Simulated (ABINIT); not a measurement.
Crystal: HgS.

```xyz
2
Lattice="0.0000 2.7908 2.7908 2.7908 0.0000 2.7908 2.7908 2.7908 0.0000" Properties=species:S:1:pos:R:3 pbc="T T T"
Hg    0.0000    0.0000    0.0000
S     2.7908    2.7908    2.7908
```

Measurements of this composition are mostly on another form, of space group No. 152.

Program: ABINIT 10.8.3 (patched build). Alike in all runs: task band structure; potentials or basis JTH PAW PBE v2.0; cell as given; k mesh 8 × 8 × 8; cutoff (eV) 544; smearing fermi-dirac 0.05 eV.

Task: Order these runs on this cell by their pressure, lowest first.
A. level WC; spin SOC, no magnetisation
B. level RPBE; spin off
C. level PW91; spin off

Result: A (-5.1 GPa), C (-0.6 GPa), B (1.9 GPa).

Caveats: the PAW data sets were made with another functional, which shifts forces and pressure a little.

Timing: 3 timed runs behind this (inputs of 2 atoms) took 84 s to 12 min of wall time each, on one thread of Arm Neoverse V1. The hosts were shared, so the times are rough.
